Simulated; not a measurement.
## AgO: frozen-core PAW against all-electron methods

```
Ag O
1.0
     0.00000    2.45616    2.40800
     2.45616    0.00000    2.40800
     2.45616    2.45616    0.00000
Ag O
1 1
Direct
  0.00000 0.00000 0.00000
  0.75000 0.75000 0.75000
```

Atoms are numbered in the order listed.

Conventional cell: a = 3.474 Å, b = 3.474 Å, c = 4.816 Å, α = 90.00°, β = 90.00°, γ = 90.00°. Ag (atom 1) has 4 O at 2.11 Å as nearest neighbours. O (atom 2) has 4 Ag at 2.11 Å as nearest neighbours.

The geometry is COD entry 7109246, unchecked; take it as a test cell. The listed cell was then made from it by scaling, straining or moving an atom.

All numbers are computed: DFT, PBEsol, PAW with the program's default frozen-core files, scalar-relativistic; DFT, PBEsol, all-electron PAW with datasets made for the crystal, scalar-relativistic; DFT, PBEsol, all-electron LAPW, scalar-relativistic.

For PAW: a Γ-centred 9×9×9 k mesh, Fermi–Dirac smearing of 0.02 eV, cutoff 420 eV, no spin polarisation; the PAW files were made with PBE, and the program remakes their frozen cores for this functional. The crystal-made all-electron datasets (AE datasets) take a cutoff of 440 eV at this cell. LAPW targets a basis error of 0.5 meV/atom. The runs share mesh, smearing and spin set-up. Plane-wave (PAW) pressures include the program's estimate of the Pulay term.

Stress and pressure are positive in compression.

The change that made this cell: equal xx and yy strain of +2 %.

| quantity | PAW | AE datasets | LAPW |
| --- | --- | --- | --- |
| pressure (GPa) | 5.05 | 5.10 | 5.10 |
| stress xx (GPa) | 5.10 | 5.16 | 5.16 |
| stress zz (GPa) | 4.93 | 4.98 | 4.98 |

PAW's pressure differs from the LAPW value by -0.05 GPa.

Time and hardware: 3 timed runs behind this (inputs of 2 atoms) took 2.7 to 22 s of wall time each, on one thread of Intel Xeon 6975P-C (Granite Rapids). Launch command: `dft run input.yaml --threads 1 --pin off --max-ram 3072MiB --backend cpu --events-out ev --progress --plain --runs-dir out`. The hosts were shared with other jobs. The program was a development build.
